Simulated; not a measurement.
# Si2N2O: one candidate structure

Aim: relax Si2N2O from this start, structure reported for this formula (Cmc2_1, No. 36), and see where it ends.

Program: an electronic-structure code. Level of theory: DFT PBE, scalar-relativistic, plane waves, PAW. These are calculated values, not measurements.

## Step 1: Starting point

It takes space group Cmc2_1 (No. 36, orthorhombic). Conventional cell: a = 8.869 Å, b = 5.493 Å, c = 4.849 Å, α = 90.00°, β = 90.00°, γ = 90.00°. Si (site symmetry 1) is surrounded by 1 O at 1.65 Å and 3 N at 1.67 to 1.76 Å. N (site symmetry 1) is surrounded by 3 Si at 1.67 to 1.76 Å. O (site symmetry m) has 2 Si at 1.65 Å as nearest neighbours.

Coordinates:

```xyz
10
Lattice="4.4345 -2.7465 0.0000 4.4345 2.7465 0.0000 0.0000 0.0000 4.8490" Properties=species:S:1:pos:R:3 pbc="T T T"
Si    1.6035    0.8404    1.3044
Si    7.2655   -0.8404    3.7289
Si    7.2655    0.8404    1.3044
Si    1.6035   -0.8404    3.7289
N     1.9308    0.6943    3.0258
N     6.9382   -0.6943    0.6013
N     6.9382    0.6943    3.0258
N     1.9308   -0.6943    0.6013
O     4.4345   -1.5792    1.1153
O     4.4345    1.5792    3.5398
```

## Step 2: Quick check of gap, pressure and forces

input.yaml

```yaml
crystal:
  lattice:
    - [4.4345, -2.7465, 0.0]
    - [4.4345, 2.7465, 0.0]
    - [0.0, 0.0, 4.849]
  atoms:
    - { symbol: Si, position: [0.0278, 0.3338, 0.269] }
    - { symbol: Si, position: [0.9722, 0.6662, 0.769] }
    - { symbol: Si, position: [0.6662, 0.9722, 0.269] }
    - { symbol: Si, position: [0.3338, 0.0278, 0.769] }
    - { symbol: "N", position: [0.0913, 0.3441, 0.624] }
    - { symbol: "N", position: [0.9087, 0.6559, 0.124] }
    - { symbol: "N", position: [0.6559, 0.9087, 0.624] }
    - { symbol: "N", position: [0.3441, 0.0913, 0.124] }
    - { symbol: O, position: [0.7875, 0.2125, 0.23] }
    - { symbol: O, position: [0.2125, 0.7875, 0.73] }
basis:
  ecutwfc: 420
kpoints:
  mp_grid: { grid: [4, 4, 4] }
hamiltonian:
  xc: pbe
scf:
  occupations: { method: gaussian, width: 0.1 }
  lower_state_search: "off"
output:
  forces: true
  stress: true
  eigenvalues: true
```

Started as:

```
dft run input.yaml --threads 1 --pin off --max-ram 2560MiB --backend cpu --events-out ev --progress --plain --runs-dir out
```

Output (excerpt; [...] marks lines left out):

```text
[...]
SCF converged after 6 iterations
Free energy (F): -5224.967854 eV
[...]
E sigma→0 (E₀):  -5224.967854 eV
Fermi energy:    8.046286 eV
[...]
--- Forces (eV/Å), atoms counted from 1 ---
  atom   1  Si    -1.68514671    -0.74443192     1.25873309
  atom   2  Si     1.68514671     0.74443192     1.25873309
  atom   3  Si     1.68514671    -0.74443192     1.25873309
  atom   4  Si    -1.68514671     0.74443192     1.25873309
  atom   5  N     -0.54327068    -0.72234767    -1.17528699
  atom   6  N      0.54327068     0.72234767    -1.17528699
  atom   7  N      0.54327068    -0.72234767    -1.17528699
  atom   8  N     -0.54327068     0.72234767    -1.17528699
[...]
--- Stress (GPa, compression-positive) ---
        3.392306       0.000000       0.000000
        0.000000      11.359304       0.000000
        0.000000       0.000000       4.245641
  P = ⅓ Tr σ = 6.3324 GPa (63.324 kbar)
--- Band table (eV; the first three rows and the last of 21) ---
[...]
```

Wall time 4.9 s (1 thread of AMD EPYC 7R43 (Zen 3), shared host); peak memory 0.37 GiB.

The probe gives pressure 6.3 GPa, largest force 2.23 eV/Å, gap on this mesh 5.19 eV. Stress or forces are large, so a loose relaxation on a coarse mesh comes first.

## Step 3: A loose first relaxation

Changes to input.yaml since step 2:

```diff
@@ -29 +29,6 @@
   eigenvalues: true
+relax:
+  adjacent_minimum: "off"
+  f_tol: 0.04
+  max_steps: 70
+  cell: { stress_tol: 0.4 }
```

Started as:

```
dft run input.yaml --threads 1 --pin off --max-ram 2560MiB --backend cpu --events-out ev --progress --plain --runs-dir out
```

Output:

```text
Warning: RAYON_NUM_THREADS=1 ignored (pool sized by the plan → 1); use --threads N
Engine: dft, x86_64-unknown-linux-gnu
Pseudopotentials: kind: paw
Pseudopotential: Si, paw, valence charge 4, recommended cutoff 420 eV (normal), Si.paw
Pseudopotential: N, paw, valence charge 5, recommended cutoff 420 eV (normal), N.paw
Pseudopotential: O, paw, valence charge 6, recommended cutoff 420 eV (normal), O.paw
Functional definition: PBE
  parameter kappa = 0.804
  parameter beta = 0.06672455060314922
  exchange = pbe_x(kappa = kappa, mu = beta*pi^2/3)
  correlation = pbe_c(beta = beta)
Crystal: 10 atoms, lattice volume = 118.115 Å³
Basis set: ecut = 420 eV, 2291 PW (Γ), exchange–correlation on 72×72×72 points (8 copies of the dense FFT grid, shifted against one another)
Bands: 34, of which v1, the nominal top of the filled ones, is band 24 counted from 1 (23 counted from 0)
Symmetry: 4 space group operations
Space group: Cmc21 (ITA 36), of the structure as read, at distance tolerance 4.9e-5 Å
k-points: 21 of 64 (time reversal used)
Non-local potential: Si, projectors of the file, l = 0: 2, l = 1: 2, l = 2: 2
Non-local potential: N, projectors of the file, l = 0: 2, l = 1: 2, l = 2: 1
Non-local potential: O, projectors of the file, l = 0: 2, l = 1: 2, l = 2: 1
PAW form: soft (Blöchl's): semilocal exchange-correlation on the pseudo side does not see the compensation charge
PAW one-centre angular grid: Si, 110 points (default); XC on 64 Gauss nodes
PAW one-centre angular grid: N, 110 points (default); XC on 64 Gauss nodes
PAW one-centre angular grid: O, 110 points (default); XC on 64 Gauss nodes
Initial density: superposition of atomic densities (neutral atoms: chi_scale 0, normalization atom), corrected by the library's trained network
Initial wavefunctions: pseudopotential atomic-orbital guess
Functional: x = pbe(κ = 0.804, μ = 0.2195149727645171), c = pbe(β = 0.06672455060314922)
SCF iter   1: F=—  HF=-5224.965189 eV  |F-HF|=—  |Δ(HF+E_count)|=         —  Δρ=1.92e-3  dr2=2.18e-3  ethr=1.77e-3  ⟨swp⟩=6.9  Hψ=3940  notcnv=0  defer=1
preconditioner: auto → Resta (q_TF=auto, 2.348 Å⁻¹)  ε∞=3.5  [insulator: Δε(μ)=5.187 eV  Ē_g=15.076 eV  σ=0.100 eV  W_gap=1.00  n_scr=22 (ndim 8)  ℏωp=23.7 eV  f_vac=0.097  D(μ)=0.00/eV (n_scr^D=0)  ε∞_Penn≈3.5]
SCF iter   2: F=—  HF=-5224.967147 eV  |F-HF|=—  |Δ(HF+E_count)|=   1.96e-3  Δρ=9.99e-4  dr2=4.32e-4  ethr=4.55e-6  ⟨swp⟩=2.0  Hψ=1390  notcnv=0  defer=1
SCF iter   3: F=—  HF=-5224.967659 eV  |F-HF|=—  |Δ(HF+E_count)|=   5.12e-4  Δρ=4.16e-4  dr2=9.55e-5  ethr=8.99e-7  ⟨swp⟩=3.0  Hψ=1261  notcnv=0  defer=1
SCF iter   4: F=—  HF=-5224.967851 eV  |F-HF|=—  |Δ(HF+E_count)|=   1.92e-4  Δρ=6.71e-5  dr2=3.42e-6  ethr=1.99e-7  ⟨swp⟩=2.0  Hψ=1148  notcnv=0  defer=1
SCF iter   5: F=—  HF=-5224.967853 eV  |F-HF|=—  |Δ(HF+E_count)|=   1.74e-6  Δρ=2.56e-5  dr2=5.70e-7  ethr=7.12e-9  ⟨swp⟩=2.0  Hψ=1145  notcnv=0  defer=1
SCF iter   6: F=-5224.967854 eV  HF=-5224.967854 eV  |F-HF|=1.44e-7  |Δ(HF+E_count)|=   1.01e-6  Δρ=8.67e-6  dr2=8.71e-8  ethr=2.08e-10  ⟨swp⟩=10.5  Hψ=3670  notcnv=0
SCF 1 converged in 6 iterations: F = -5224.967854 eV  dr2 = 8.71e-8
relax step   1: F+E_penalty+E_count = -5224.96785435 eV  Δ(F+E_penalty+E_count) = +0.000e0 eV  max|allowed force component| = 1.685e0 eV/Å  Δτ_max = 0.0000 Å  P = +6.332 GPa  Ω = 118.115 Å³  (6 SCF iters, dr2 threshold 1.00e-7 eV, accepted)
Crystal: 10 atoms, lattice volume = 119.934 Å³
Basis set: ecut = 420 eV, 2319 PW (Γ), exchange–correlation on 72×72×72 points (8 copies of the dense FFT grid, shifted against one another)
Initial density: handed on by an earlier stage of this run
Initial wavefunctions: those handed on with the density
iter 1 solved again at ethr=5.86e-5 eV; its pass at ethr=3.10e-3 eV (dr2=2.81e-2 eV) is discarded
SCF iter   1: F=—  HF=-5225.160739 eV  |F-HF|=—  |Δ(HF+E_count)|=         —  Δρ=5.17e-3  dr2=2.90e-2  ethr=5.86e-5  ⟨swp⟩=1.1  Hψ=3493  notcnv=0
preconditioner: auto → Resta (q_TF=auto, 2.342 Å⁻¹)  ε∞=3.5  [insulator: Δε(μ)=5.021 eV  Ē_g=14.957 eV  σ=0.100 eV  W_gap=1.00  n_scr=22 (ndim 8)  ℏωp=23.5 eV  f_vac=0.104  D(μ)=0.00/eV (n_scr^D=0)  ε∞_Penn≈3.5]
SCF iter   2: F=—  HF=-5225.152350 eV  |F-HF|=—  |Δ(HF+E_count)|=   8.39e-3  Δρ=1.75e-3  dr2=3.01e-3  ethr=5.86e-5  ⟨swp⟩=2.0  Hψ=1075  notcnv=0
SCF iter   3: F=—  HF=-5225.151657 eV  |F-HF|=—  |Δ(HF+E_count)|=   6.93e-4  Δρ=7.15e-4  dr2=5.48e-4  ethr=6.27e-6  ⟨swp⟩=2.0  Hψ=1165  notcnv=0
SCF iter   4: F=—  HF=-5225.151698 eV  |F-HF|=—  |Δ(HF+E_count)|=   4.06e-5  Δρ=1.81e-4  dr2=4.63e-5  ethr=1.14e-6  ⟨swp⟩=2.1  Hψ=1218  notcnv=0
SCF iter   5: F=—  HF=-5225.151708 eV  |F-HF|=—  |Δ(HF+E_count)|=   9.89e-6  Δρ=1.14e-4  dr2=1.21e-5  ethr=9.64e-8  ⟨swp⟩=2.0  Hψ=1211  notcnv=0
SCF iter   6: F=-5225.151711 eV  HF=-5225.151710 eV  |F-HF|=7.54e-7  |Δ(HF+E_count)|=   2.53e-6  Δρ=2.09e-5  dr2=5.21e-7  ethr=2.08e-9  ⟨swp⟩=5.4  Hψ=3666  notcnv=0
SCF 2 converged in 6 iterations: F = -5225.151711 eV  dr2 = 5.21e-7
relax step   2: F+E_penalty+E_count = -5225.15171111 eV  Δ(F+E_penalty+E_count) = -1.839e-1 eV  max|allowed force component| = 9.482e-1 eV/Å  Δτ_max = 0.0170 Å  P = +2.975 GPa  Ω = 119.934 Å³  energy of the carried Pulay correction = -5.360e-3 eV  (6 SCF iters, dr2 threshold 1.00e-6 eV, accepted)
Crystal: 10 atoms, lattice volume = 121.741 Å³
Basis set: ecut = 420 eV, 2367 PW (Γ), exchange–correlation on 72×72×72 points (8 copies of the dense FFT grid, shifted against one another)
iter 1 solved again at ethr=9.18e-5 eV; its pass at ethr=3.10e-3 eV (dr2=4.41e-2 eV) is discarded
SCF iter   1: F=—  HF=-5225.289739 eV  |F-HF|=—  |Δ(HF+E_count)|=         —  Δρ=6.58e-3  dr2=4.52e-2  ethr=9.18e-5  ⟨swp⟩=1.0  Hψ=3688  notcnv=0
preconditioner: auto → Resta (q_TF=auto, 2.336 Å⁻¹)  ε∞=3.5  [insulator: Δε(μ)=4.859 eV  Ē_g=14.879 eV  σ=0.100 eV  W_gap=1.00  n_scr=22 (ndim 8)  ℏωp=23.3 eV  f_vac=0.107  D(μ)=0.00/eV (n_scr^D=0)  ε∞_Penn≈3.5]
SCF iter   2: F=—  HF=-5225.276035 eV  |F-HF|=—  |Δ(HF+E_count)|=   1.37e-2  Δρ=2.61e-3  dr2=6.93e-3  ethr=9.18e-5  ⟨swp⟩=2.1  Hψ=1063  notcnv=0
SCF iter   3: F=—  HF=-5225.273960 eV  |F-HF|=—  |Δ(HF+E_count)|=   2.07e-3  Δρ=8.79e-4  dr2=8.08e-4  ethr=1.44e-5  ⟨swp⟩=2.3  Hψ=1142  notcnv=0
SCF iter   4: F=—  HF=-5225.273980 eV  |F-HF|=—  |Δ(HF+E_count)|=   1.98e-5  Δρ=2.42e-4  dr2=7.93e-5  ethr=1.68e-6  ⟨swp⟩=2.1  Hψ=1090  notcnv=0
SCF iter   5: F=—  HF=-5225.274004 eV  |F-HF|=—  |Δ(HF+E_count)|=   2.39e-5  Δρ=1.60e-4  dr2=2.25e-5  ethr=1.65e-7  ⟨swp⟩=2.0  Hψ=1138  notcnv=0
SCF iter   6: F=-5225.274005 eV  HF=-5225.274004 eV  |F-HF|=1.13e-6  |Δ(HF+E_count)|=   4.83e-7  Δρ=3.04e-5  dr2=8.58e-7  ethr=2.08e-9  ⟨swp⟩=5.9  Hψ=3877  notcnv=0
SCF 3 converged in 6 iterations: F = -5225.274005 eV  dr2 = 8.58e-7
relax step   3: F+E_penalty+E_count = -5225.27400529 eV  Δ(F+E_penalty+E_count) = -1.223e-1 eV  max|allowed force component| = 3.153e-1 eV/Å  Δτ_max = 0.0251 Å  P = +0.137 GPa  Ω = 121.741 Å³  energy of the carried Pulay correction = -1.061e-2 eV  (6 SCF iters, dr2 threshold 1.00e-6 eV, accepted)
Crystal: 10 atoms, lattice volume = 121.941 Å³
Basis set: ecut = 420 eV, 2363 PW (Γ), exchange–correlation on 72×72×72 points (8 copies of the dense FFT grid, shifted against one another)
iter 1 solved again at ethr=1.61e-5 eV; its pass at ethr=3.10e-3 eV (dr2=7.73e-3 eV) is discarded
SCF iter   1: F=—  HF=-5225.285327 eV  |F-HF|=—  |Δ(HF+E_count)|=         —  Δρ=2.93e-3  dr2=7.87e-3  ethr=1.61e-5  ⟨swp⟩=1.5  Hψ=3751  notcnv=0
preconditioner: auto → Resta (q_TF=auto, 2.336 Å⁻¹)  ε∞=3.5  [insulator: Δε(μ)=4.894 eV  Ē_g=14.857 eV  σ=0.100 eV  W_gap=1.00  n_scr=22 (ndim 8)  ℏωp=23.3 eV  f_vac=0.103  D(μ)=0.00/eV (n_scr^D=0)  ε∞_Penn≈3.5]
SCF iter   2: F=—  HF=-5225.283729 eV  |F-HF|=—  |Δ(HF+E_count)|=   1.60e-3  Δρ=1.51e-3  dr2=2.09e-3  ethr=1.61e-5  ⟨swp⟩=2.0  Hψ=1086  notcnv=0
SCF iter   3: F=—  HF=-5225.283406 eV  |F-HF|=—  |Δ(HF+E_count)|=   3.23e-4  Δρ=4.23e-4  dr2=2.20e-4  ethr=4.36e-6  ⟨swp⟩=2.3  Hψ=1109  notcnv=0
SCF iter   4: F=—  HF=-5225.283375 eV  |F-HF|=—  |Δ(HF+E_count)|=   3.12e-5  Δρ=1.32e-4  dr2=1.61e-5  ethr=4.59e-7  ⟨swp⟩=2.0  Hψ=1067  notcnv=0
SCF iter   5: F=—  HF=-5225.283379 eV  |F-HF|=—  |Δ(HF+E_count)|=   4.09e-6  Δρ=5.68e-5  dr2=2.98e-6  ethr=3.35e-8  ⟨swp⟩=2.0  Hψ=1208  notcnv=0
SCF iter   6: F=-5225.283379 eV  HF=-5225.283379 eV  |F-HF|=2.22e-7  |Δ(HF+E_count)|=   8.25e-8  Δρ=1.38e-5  dr2=2.03e-7  ethr=2.08e-9  ⟨swp⟩=7.9  Hψ=3435  notcnv=0
SCF 4 converged in 6 iterations: F = -5225.283379 eV  dr2 = 2.03e-7
relax step   4: F+E_penalty+E_count = -5225.28337928 eV  Δ(F+E_penalty+E_count) = -9.374e-3 eV  max|allowed force component| = 6.772e-2 eV/Å  Δτ_max = 0.0355 Å  P = -0.528 GPa  Ω = 121.941 Å³  energy of the carried Pulay correction = -1.118e-2 eV  (6 SCF iters, dr2 threshold 1.00e-6 eV, accepted)
Crystal: 10 atoms, lattice volume = 121.647 Å³
Basis set: ecut = 420 eV, 2359 PW (Γ), exchange–correlation on 72×72×72 points (8 copies of the dense FFT grid, shifted against one another)
iter 1 solved again at ethr=3.81e-6 eV; its pass at ethr=3.10e-3 eV (dr2=1.83e-3 eV) is discarded
SCF iter   1: F=—  HF=-5225.289350 eV  |F-HF|=—  |Δ(HF+E_count)|=         —  Δρ=1.34e-3  dr2=2.17e-3  ethr=3.81e-6  ⟨swp⟩=3.0  Hψ=3903  notcnv=0
preconditioner: auto → Resta (q_TF=auto, 2.337 Å⁻¹)  ε∞=3.5  [insulator: Δε(μ)=4.923 eV  Ē_g=14.893 eV  σ=0.100 eV  W_gap=1.00  n_scr=22 (ndim 8)  ℏωp=23.3 eV  f_vac=0.103  D(μ)=0.00/eV (n_scr^D=0)  ε∞_Penn≈3.5]
SCF iter   2: F=—  HF=-5225.288812 eV  |F-HF|=—  |Δ(HF+E_count)|=   5.38e-4  Δρ=6.29e-4  dr2=4.27e-4  ethr=3.81e-6  ⟨swp⟩=2.1  Hψ=1054  notcnv=0
SCF iter   3: F=—  HF=-5225.288726 eV  |F-HF|=—  |Δ(HF+E_count)|=   8.54e-5  Δρ=2.14e-4  dr2=7.08e-5  ethr=8.90e-7  ⟨swp⟩=2.0  Hψ=1217  notcnv=0
SCF iter   4: F=—  HF=-5225.288714 eV  |F-HF|=—  |Δ(HF+E_count)|=   1.29e-5  Δρ=6.94e-5  dr2=5.09e-6  ethr=1.48e-7  ⟨swp⟩=2.0  Hψ=1045  notcnv=0
SCF iter   5: F=-5225.288713 eV  HF=-5225.288713 eV  |F-HF|=2.55e-8  |Δ(HF+E_count)|=   8.08e-8  Δρ=2.74e-5  dr2=8.52e-7  ethr=2.08e-9  ⟨swp⟩=8.2  Hψ=3599  notcnv=0
SCF 5 converged in 5 iterations: F = -5225.288713 eV  dr2 = 8.52e-7
relax step   5: F+E_penalty+E_count = -5225.28871345 eV  Δ(F+E_penalty+E_count) = -5.334e-3 eV  max|allowed force component| = 2.185e-2 eV/Å  Δτ_max = 0.0093 Å  P = +0.080 GPa  Ω = 121.647 Å³  energy of the carried Pulay correction = -1.034e-2 eV  (5 SCF iters, dr2 threshold 1.00e-6 eV, accepted)
Initial wavefunctions: pseudopotential atomic-orbital guess (no wavefunctions were taken with the density)
iter 1 solved again at ethr=1.74e-7 eV; its pass at ethr=3.10e-3 eV (dr2=8.36e-5 eV) is discarded
SCF iter   1: F=—  HF=-5225.300460 eV  |F-HF|=—  |Δ(HF+E_count)|=         —  Δρ=2.19e-4  dr2=7.20e-6  ethr=1.74e-7  ⟨swp⟩=4.0  Hψ=6127  notcnv=0
preconditioner: auto → Resta (q_TF=auto, 2.337 Å⁻¹)  ε∞=3.5  [insulator: Δε(μ)=4.914 eV  Ē_g=14.892 eV  σ=0.100 eV  W_gap=1.00  n_scr=22 (ndim 8)  ℏωp=23.3 eV  f_vac=0.103  D(μ)=0.00/eV (n_scr^D=0)  ε∞_Penn≈3.5]
SCF iter   2: F=—  HF=-5225.300747 eV  |F-HF|=—  |Δ(HF+E_count)|=   2.87e-4  Δρ=1.09e-4  dr2=1.95e-6  ethr=1.50e-8  ⟨swp⟩=2.0  Hψ=1101  notcnv=0
SCF iter   3: F=—  HF=-5225.300842 eV  |F-HF|=—  |Δ(HF+E_count)|=   9.57e-5  Δρ=2.52e-5  dr2=1.88e-7  ethr=4.06e-9  ⟨swp⟩=2.0  Hψ=1089  notcnv=0
SCF iter   4: F=—  HF=-5225.300845 eV  |F-HF|=—  |Δ(HF+E_count)|=   2.98e-6  Δρ=3.37e-6  dr2=1.74e-8  ethr=3.91e-10  ⟨swp⟩=2.0  Hψ=1218  notcnv=0
SCF iter   5: F=-5225.300845 eV  HF=-5225.300845 eV  |F-HF|=7.94e-9  |Δ(HF+E_count)|=   1.95e-8  Δρ=1.96e-6  dr2=5.63e-9  ethr=1.33e-11  ⟨swp⟩=6.7  Hψ=2953  notcnv=0
SCF 6 converged in 5 iterations: F = -5225.300845 eV  dr2 = 5.63e-9
relax step   6: F+E_penalty+E_count = -5225.30084525 eV  Δ(F+E_penalty+E_count) = -1.213e-2 eV  max|allowed force component| = 2.189e-2 eV/Å  Δτ_max = 0.0000 Å  P = +0.249 GPa  Ω = 121.647 Å³  stress off target by 3.57e-1 GPa  SCF on the basis re-selected at this cell (its energy is not comparable with the rows above)  (5 SCF iters)
basis re-selected at this cell: Δ(F+E_penalty+E_count) = -1.213e-2 eV, ΔP = +0.168 GPa vs the last step (what re-selecting the basis moved, of the pressure what is left beyond the Pulay correction that the steps carried, after the strain that the cell walked since its last selection, with what the two solves' SCF thresholds leave and, on support functions, any second-order correction that the steps lacked; it is no measure of the basis error at this ecutwfc). This SCF's stress stands 3.57e-1 GPa from its target on what of the cell is left free (relax.cell.stress_tol is 4.00e-1 GPa) and its largest allowed force component is 2.19e-2 eV/Å (relax.f_tol is 4.00e-2 eV/Å): within both
SCF converged after 5 iterations
Free energy (F): -5225.300845 eV
Harris-Foulkes:  -5225.300845 eV  (|F-HF|=7.94e-9)
Internal energy: -5225.300845 eV  (E = F + TS)
E sigma→0 (E₀):  -5225.300845 eV
Fermi energy:    7.681373 eV
--- Per-component energies (eV) ---
  E_band       = -90.650220
  E_kinetic    = 1074.841333
  E_local      = -2287.938959  (includes V_loc(G=0)·N_el)
  E_nonlocal   = 374.026242
  E_hartree    = 801.583408
  E_xc         = -616.589054
  E_vxc        = -691.539778  (∫ρ·V_xc dr)
  E_paw        = -2881.082454  (= ΣΔE_a)
  E_vpaw       = -163.209667  (= ΣTr[D̂ρ^β])
  E_aug_tail   = 0.005510  (compensation charges beyond the density's cutoff)
  E_ewald      = -1690.146872
  E_smearing   = -0.000000  (= −TS)
  E_closure    = -0.000000  (closes the sum)
  Σ components = -5225.300845   (vs F -5225.300845, Δ=0.00e0)
--- Forces (eV/Å), atoms counted from 1 ---
  atom   1  Si     0.00053306    -0.00645031    -0.01474533
  atom   2  Si    -0.00053306     0.00645031    -0.01474533
  atom   3  Si    -0.00053306    -0.00645031    -0.01474533
  atom   4  Si     0.00053306     0.00645031    -0.01474533
  atom   5  N      0.01134894     0.00089688     0.01936179
  atom   6  N     -0.01134894    -0.00089688     0.01936179
  atom   7  N     -0.01134894     0.00089688     0.01936179
  atom   8  N      0.01134894    -0.00089688     0.01936179
  atom   9  O      0.00000000     0.02189025    -0.00922968
  atom  10  O      0.00000000    -0.02189025    -0.00922968
  max |Σ_I F_I| component: 6.46e-6 eV/Å
--- Stress (GPa, compression-positive) ---
        0.182970       0.000000       0.000000
        0.000000       0.205242       0.000000
        0.000000       0.000000       0.357369
  P = ⅓ Tr σ = 0.2485 GPa (2.485 kbar)
--- Band table (eV; the first three rows and the last of 21) ---
  k-point 0: bands = ["-14.0686", "-13.6009", "-10.9424", "-9.2383", "-9.0669", "-9.0015", "-3.8539", "-3.5426", "-3.0134", "-0.8489", "-0.2884", "-0.2619", "0.0464", "0.8131", "1.2141", "1.8769", "2.2275", "3.0182", "3.2253", "3.4937", "3.5174", "4.1701", "4.4010", "5.2244", "10.1383", "11.5209", "11.7491", "12.5055", "13.0310", "13.5419", "13.6305", "13.8859", "14.0732", "14.5597"]
  k-point 1: bands = ["-13.9892", "-13.6580", "-10.7644", "-9.4542", "-9.1638", "-9.0383", "-4.0801", "-3.9376", "-2.1341", "-0.9572", "-0.4949", "-0.1700", "0.8248", "0.8795", "1.4108", "1.5723", "2.2907", "2.7550", "3.1150", "3.3568", "3.4363", "4.0534", "4.6128", "5.1676", "10.8372", "11.5020", "11.9827", "12.1058", "12.4466", "12.5304", "12.7129", "14.1289", "14.3622", "14.6387"]
  k-point 2: bands = ["-13.8122", "-13.8122", "-10.2289", "-10.2289", "-9.0468", "-9.0468", "-4.2826", "-4.2826", "-0.8043", "-0.8043", "-0.3570", "-0.3570", "0.5196", "0.5196", "1.6569", "1.6569", "2.2702", "2.2702", "3.2862", "3.2862", "3.7921", "3.7921", "4.9955", "4.9955", "10.9387", "10.9387", "11.4793", "11.4793", "12.4473", "12.4473", "13.8053", "13.8053", "14.4109", "14.4109"]
  k-point 20: bands = ["-13.6947", "-13.6947", "-10.6147", "-10.6147", "-9.0410", "-9.0410", "-2.8803", "-2.8803", "-2.2342", "-2.2342", "0.3968", "0.3968", "0.5830", "0.5830", "1.5382", "1.5382", "2.1388", "2.1388", "2.9261", "2.9261", "3.6568", "3.6568", "4.5988", "4.5988", "11.1852", "11.1852", "12.1341", "12.1341", "13.0016", "13.0016", "13.2290", "13.2290", "15.1874", "15.1874"]
--- Relaxed structure (5 steps of the walk, 5 accepted, 1 SCFs on fresh bases) ---
  F+E_penalty+E_count = -5225.30084525 eV   max|allowed force component| = 2.189e-2 eV/Å   (the final SCF, on the basis selected at the relaxed cell)
  cell:  # Å, volume = 121.6468 Å³
    - [4.4814896835336775, -2.7731835004544996, 0.0]
    - [4.4814896835336775, 2.7731835004544996, 0.0]
    - [0.0, 0.0, 4.894063984207145]
  atoms:
    - { symbol: Si, position: [0.026551592045645528, 0.3274163772538655, 0.2755686942826833] }
    - { symbol: Si, position: [0.9734484079543545, 0.6725836227461347, 0.7755686942826834] }
    - { symbol: Si, position: [0.6725836227461347, 0.9734484079543545, 0.2755686942826833] }
    - { symbol: Si, position: [0.3274163772538655, 0.026551592045645528, 0.7755686942826834] }
    - { symbol: N, position: [0.09576452992429711, 0.3428766605987119, 0.6196813559480412] }
    - { symbol: N, position: [0.9042354700757029, 0.6571233394012883, 0.1196813559480413] }
    - { symbol: N, position: [0.6571233394012883, 0.9042354700757029, 0.6196813559480412] }
    - { symbol: N, position: [0.3428766605987119, 0.09576452992429711, 0.1196813559480413] }
    - { symbol: O, position: [0.7907534513409613, 0.2092465486590387, 0.22549989953855065] }
    - { symbol: O, position: [0.2092465486590387, 0.7907534513409613, 0.7254998995385507] }
```

It took 35 s on 1 thread of AMD EPYC 7R43 (Zen 3), shared host; peak memory 0.42 GiB.

Step by step:

```csv
step,E - E(step 1) (eV/cell),largest force component (eV/Å),pressure (GPa),volume (Å³)
1,0.0000,1.6851,6.33,118.12
2,-0.1839,0.9482,2.97,119.93
3,-0.3062,0.3153,0.14,121.74
4,-0.3155,0.0677,-0.53,121.94
5,-0.3209,0.0218,0.08,121.65
6,-0.3330,0.0219,0.25,121.65
```

Step 1 is the start. Step 6 repeats the geometry before it on a plane-wave basis chosen anew for that cell, so its energy need not be comparable with the rows above.

Lengths and angles in the start's conventional setting:

|  | before | after | change |
| --- | --- | --- | --- |
| a (Å) | 8.869 | 8.963 | +1.1 % |
| b (Å) | 5.493 | 5.546 | +1.0 % |
| c (Å) | 4.849 | 4.894 | +0.9 % |
| volume (Å³/atom) | 11.81 | 12.16 | +3.0 % |
| shortest distance (Å) | 1.647 | 1.638 | -0.6 % |
| space group (0.01 Å) | Cmc2_1 | Cmc2_1 | same |

Forces and stress were held to the start's 4 operations: a distortion of lower symmetry was not tested.

(Continued in part 2 of 2.)
